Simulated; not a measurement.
Calculation for MgBr2: DFT, PBEsol, PAW with the program's default frozen-core files, scalar-relativistic. This run: holes in Br by PAW files.

The cell is entry 9009107 of the Crystallography Open Database, unrelaxed; the entry departs somewhat from later or room-temperature determinations.

Command: `dft run input.yaml --threads 1 --pin off --max-ram 2560MiB --backend cpu --events-out ev --progress --plain --runs-dir out` It took 7.5 s on 1 thread of Arm Neoverse V1, with other jobs on the host, peak memory 0.35 GiB.

```yaml
crystal:
  lattice:
    - [3.81, 0.0, 0.0]
    - [-1.905, 3.2995567884, 0.0]
    - [0.0, 0.0, 6.26]
  atoms:
    - { symbol: Mg, position: [0.0, 0.0, 0.0] }
    - { symbol: Br, position: [0.333333333, 0.666666667, 0.25] }
    - { symbol: Br, position: [0.666666667, 0.333333333, 0.75] }
kpoints:
  mp_grid: { grid: [6, 6, 4] }
scf:
  occupations: { method: fermi_dirac, width: 0.0272 }
hamiltonian:
  xc: pbesol
  pseudopotentials: { kind: paw }
output:
  forces: true
  stress: true
  eigenvalues: true
  core_levels:
    shells: { Br: ["3d"] }
    counted_from: conduction_bottom
    add_spin: false
```

Output:

```
Engine: dft
Pseudopotentials: kind: paw
Pseudopotential: Mg, paw, valence charge 10, recommended cutoff 420 eV (normal), Mg.paw
Pseudopotential: Br, paw, valence charge 7, recommended cutoff 420 eV (normal), Br.paw
Functional definition: PBEsol
  exchange = pbesol_x
  correlation = pbesol_c
Crystal: 3 atoms, lattice volume = 78.696 Å³
Basis set: ecut = 420 eV, 1521 PW (Γ), exchange–correlation on 54×54×90 points (8 copies of the dense FFT grid, shifted against one another)
Bands: 16, of which v1, the nominal top of the filled ones, is band 12 counted from 1 (11 counted from 0)
Symmetry: 12 space group operations
Space group: P-3m1 (ITA 164), of the structure as read, at distance tolerance 4.3e-5 Å
k-points: 24 of 144
Non-local potential: Mg, projectors of the file, l = 0: 3, l = 1: 2, l = 2: 1
Non-local potential: Br, projectors of the file, l = 0: 2, l = 1: 2, l = 2: 2
PAW form: soft (Blöchl's): semilocal exchange-correlation on the pseudo side does not see the compensation charge
PAW frozen core: Mg, regenerated for the run's functional, and the local potential with it (the file was generated under x = pbe(κ = 0.804, μ = 0.2195149727645171), c = pbe(β = 0.06672455060314922))
PAW frozen core: Br, regenerated for the run's functional, and the local potential with it (the file was generated under x = pbe(κ = 0.804, μ = 0.2195149727645171), c = pbe(β = 0.06672455060314922))
PAW one-centre angular grid: Mg, 110 points (default); XC on 64 Gauss nodes
PAW one-centre angular grid: Br, 110 points (default); XC on 64 Gauss nodes
Initial density: superposition of atomic densities (neutral atoms: chi_scale 0, normalization atom), corrected by the library's trained network
Initial wavefunctions: pseudopotential atomic-orbital guess
Functional: x = pbesol(κ = 0.804, μ = 0.12345679012345678), c = pbesol(β = 0.046)
SCF iter   1: F=—  HF=-7389.487414 eV  |F-HF|=—  |Δ(HF+E_count)|=         —  Δρ=1.99e-3  dr2=3.59e-3  ethr=1.77e-3  ⟨swp⟩=7.6  Hψ=2269  notcnv=0
preconditioner: auto → Resta (q_TF=auto, 2.238 Å⁻¹)  ε∞=3.1  [insulator: Δε(μ)=4.103 eV  Ē_g=11.689 eV  σ=0.027 eV  W_gap=1.00  n_scr=22 (ndim 8)  ℏωp=16.7 eV  f_vac=0.025  D(μ)=0.00/eV (n_scr^D=0)  ε∞_Penn≈3.1]
SCF iter   2: F=—  HF=-7389.486261 eV  |F-HF|=—  |Δ(HF+E_count)|=   1.15e-3  Δρ=1.07e-3  dr2=1.16e-3  ethr=1.50e-5  ⟨swp⟩=2.5  Hψ=894  notcnv=0
SCF iter   3: F=—  HF=-7389.486180 eV  |F-HF|=—  |Δ(HF+E_count)|=   8.09e-5  Δρ=2.73e-4  dr2=6.01e-5  ethr=4.85e-6  ⟨swp⟩=2.0  Hψ=563  notcnv=0
SCF iter   4: F=—  HF=-7389.486163 eV  |F-HF|=—  |Δ(HF+E_count)|=   1.70e-5  Δρ=8.78e-5  dr2=5.57e-6  ethr=2.50e-7  ⟨swp⟩=2.0  Hψ=563  notcnv=0
SCF iter   5: F=—  HF=-7389.486168 eV  |F-HF|=—  |Δ(HF+E_count)|=   4.82e-6  Δρ=1.90e-5  dr2=5.38e-7  ethr=2.32e-8  ⟨swp⟩=2.3  Hψ=559  notcnv=0
SCF iter   6: F=-7389.486168 eV  HF=-7389.486168 eV  |F-HF|=4.44e-8  |Δ(HF+E_count)|=   4.33e-7  Δρ=4.19e-6  dr2=1.90e-8  ethr=4.17e-10  ⟨swp⟩=6.2  Hψ=1920  notcnv=0
SCF 1 converged in 6 iterations: F = -7389.486168 eV  dr2 = 1.90e-8
  greatest PAW one-centre occupation: 1.000 electrons in one spin orbital (limit 2), on the Mg atom at site 0 (counted from 0), in its partial waves of l = 0
── core hole 1/1: 3d of Br 1 ──
── 3d of Br 1: 71.076 eV over the cell without the hole, in 11 iterations ──
SCF converged after 6 iterations
Free energy (F): -7389.486168 eV
Harris-Foulkes:  -7389.486168 eV  (|F-HF|=4.44e-8)
Internal energy: -7389.486168 eV  (E = F + TS)
E sigma→0 (E₀):  -7389.486168 eV
Fermi energy:    4.850459 eV
--- Per-component energies (eV) ---
  E_band       = -398.723879
  E_kinetic    = 343.345315
  E_local      = -2330.592268  (includes V_loc(G=0)·N_el)
  E_nonlocal   = 237.270798
  E_hartree    = 824.067057
  E_xc         = -552.357861
  E_vxc        = -245.696865  (∫ρ·V_xc dr)
  E_paw        = -4687.490334  (= ΣΔE_a)
  E_vpaw       = -51.186473  (= ΣTr[D̂ρ^β])
  E_aug_tail   = -0.000007  (compensation charges beyond the density's cutoff)
  E_ewald      = -1223.972271
  E_core_change = 0.243403  (= ΣΔE_core)
  E_smearing   = -0.000000  (= −TS)
  E_closure    = -0.000000  (closes the sum)
  Σ components = -7389.486168   (vs F -7389.486168, Δ=0.00e0)
--- Forces (eV/Å), atoms counted from 1 ---
  atom   1  Mg    -0.00000000     0.00000000     0.00000000
  atom   2  Br     0.00000000     0.00000000    -0.40013991
  atom   3  Br    -0.00000000    -0.00000000     0.40013991
  max |Σ_I F_I| component: 5.30e-31 eV/Å
--- Stress (GPa, compression-positive) ---
       -0.618553       0.000000       0.000000
        0.000000      -0.618553       0.000000
        0.000000       0.000000      -1.535881
  P = ⅓ Tr σ = -0.9243 GPa (-9.243 kbar)
--- Band table (eV; the first three rows and the last of 24) ---
  k-point 0: bands = ["-71.2285", "-38.1698", "-38.1698", "-38.1666", "-11.0602", "-10.4133", "-0.7742", "2.3423", "2.3423", "2.7332", "2.7332", "2.7853", "6.9032", "8.6486", "11.7315", "11.7315"]
  k-point 1: bands = ["-71.2285", "-38.1698", "-38.1698", "-38.1666", "-10.9895", "-10.5024", "-0.4427", "2.1046", "2.3874", "2.3874", "2.6854", "2.6854", "7.5493", "8.6824", "11.6183", "11.6183"]
  k-point 2: bands = ["-71.2285", "-38.1698", "-38.1698", "-38.1666", "-10.8759", "-10.6342", "0.1142", "1.2756", "2.4565", "2.4565", "2.6137", "2.6137", "8.2631", "8.6159", "11.5312", "11.5312"]
  k-point 23: bands = ["-71.2283", "-38.1720", "-38.1720", "-38.1661", "-10.2604", "-10.2604", "-0.0809", "0.0530", "0.0530", "0.6302", "2.2458", "2.2458", "9.2203", "9.8222", "9.8222", "12.1044"]
--- Core levels from the conduction bottom, as differences alone (as output.core_levels.counted_from types it; a hole's nearest image at 3.8 Å) ---
  the holes have no spin, as output.core_levels.add_spin types it
  atom         alike  shell      binding/eV   shift/eV difference/eV images/eV   SCF
  Br 1             2     3d               –     +0.000        71.076         –    11
  the dataset of Br with a 3d hole: scattering error 0.012 eV (0.002 eV in the local channel); free atom: scalar-relativistic, large and small components
  the two lines of Br's 3d: 3d3/2 +0.616 eV and 3d5/2 -0.411 eV off its levels, 2 : 3 in strength
```

Next run (further holes in Br by PAW files), as changes to the input before:

```diff
   core_levels:
-    shells: { Br: ["3d"] }
+    shells: { Br: ["2p", "3p"] }
     counted_from: conduction_bottom
     add_spin: false
+  write_density: true
+  write_potential: true
+  elf: true
+  volumetric_format: npy
```

Command: `dft run input.yaml --threads 1 --pin off --max-ram 2560MiB --backend cpu --events-out ev --progress --plain --runs-dir out` It took 13 s on 1 thread of Arm Neoverse V1, with other jobs on the host, peak memory 0.36 GiB.

Results part of the output:

```
SCF 1 converged in 6 iterations: F = -7389.486168 eV  dr2 = 1.90e-8
  greatest PAW one-centre occupation: 1.000 electrons in one spin orbital (limit 2), on the Mg atom at site 0 (counted from 0), in its partial waves of l = 0
── core hole 1/2: 2p of Br 1 ──
── 2p of Br 1: 1559.719 eV over the cell without the hole, in 11 iterations ──
── core hole 2/2: 3p of Br 1 ──
── 3p of Br 1: 177.892 eV over the cell without the hole, in 11 iterations ──
SCF converged after 6 iterations
Free energy (F): -7389.486168 eV
Harris-Foulkes:  -7389.486168 eV  (|F-HF|=4.44e-8)
Internal energy: -7389.486168 eV  (E = F + TS)
E sigma→0 (E₀):  -7389.486168 eV
Fermi energy:    4.850459 eV
--- Per-component energies (eV) ---
  E_band       = -398.723879
  E_kinetic    = 343.345316
  E_local      = -2330.592266  (includes V_loc(G=0)·N_el)
  E_nonlocal   = 237.270797
  E_hartree    = 824.067055
  E_xc         = -552.357861
  E_vxc        = -245.696865  (∫ρ·V_xc dr)
  E_paw        = -4687.490334  (= ΣΔE_a)
  E_vpaw       = -51.186473  (= ΣTr[D̂ρ^β])
  E_aug_tail   = -0.000007  (compensation charges beyond the density's cutoff)
  E_ewald      = -1223.972271
  E_core_change = 0.243403  (= ΣΔE_core)
  E_smearing   = -0.000000  (= −TS)
  E_closure    = 0.000000  (closes the sum)
  Σ components = -7389.486168   (vs F -7389.486168, Δ=0.00e0)
--- Forces (eV/Å), atoms counted from 1 ---
  atom   1  Mg    -0.00000000     0.00000000     0.00000000
  atom   2  Br     0.00000000     0.00000000    -0.40013860
  atom   3  Br     0.00000000    -0.00000000     0.40013860
  max |Σ_I F_I| component: 9.25e-18 eV/Å
--- Stress (GPa, compression-positive) ---
       -0.618555       0.000000       0.000000
        0.000000      -0.618555       0.000000
        0.000000       0.000000      -1.535881
  P = ⅓ Tr σ = -0.9243 GPa (-9.243 kbar)
--- Band table (eV; the first three rows and the last of 24) ---
  k-point 0: bands = ["-71.2285", "-38.1698", "-38.1698", "-38.1666", "-11.0602", "-10.4133", "-0.7742", "2.3423", "2.3423", "2.7332", "2.7332", "2.7853", "6.9032", "8.6486", "11.7315", "11.7315"]
  k-point 1: bands = ["-71.2285", "-38.1698", "-38.1698", "-38.1666", "-10.9895", "-10.5024", "-0.4427", "2.1046", "2.3874", "2.3874", "2.6854", "2.6854", "7.5493", "8.6824", "11.6183", "11.6183"]
  k-point 2: bands = ["-71.2285", "-38.1698", "-38.1698", "-38.1666", "-10.8759", "-10.6342", "0.1142", "1.2756", "2.4565", "2.4565", "2.6137", "2.6137", "8.2631", "8.6159", "11.5312", "11.5312"]
  k-point 23: bands = ["-71.2283", "-38.1720", "-38.1720", "-38.1661", "-10.2604", "-10.2604", "-0.0809", "0.0530", "0.0530", "0.6302", "2.2458", "2.2458", "9.2203", "9.8222", "9.8222", "12.1044"]
--- Core levels from the conduction bottom, as differences alone (as output.core_levels.counted_from types it; a hole's nearest image at 3.8 Å) ---
  the holes have no spin, as output.core_levels.add_spin types it
  atom         alike  shell      binding/eV   shift/eV difference/eV images/eV   SCF
  Br 1             2     2p               –     +0.000      1559.719         –    11
  Br 1             2     3p               –     +0.000       177.892         –    11
  the dataset of Br with a 2p hole: scattering error 0.014 eV (0.001 eV in the local channel); free atom: scalar-relativistic, large and small components
  the two lines of Br's 2p: 2p1/2 +31.058 eV and 2p3/2 -15.529 eV off its levels, 1 : 2 in strength
  the dataset of Br with a 3p hole: scattering error 0.013 eV (0.002 eV in the local channel); free atom: scalar-relativistic, large and small components
  the two lines of Br's 3p: 3p1/2 +4.600 eV and 3p3/2 -2.300 eV off its levels, 1 : 2 in strength
```

The PAW files were made under PBE.
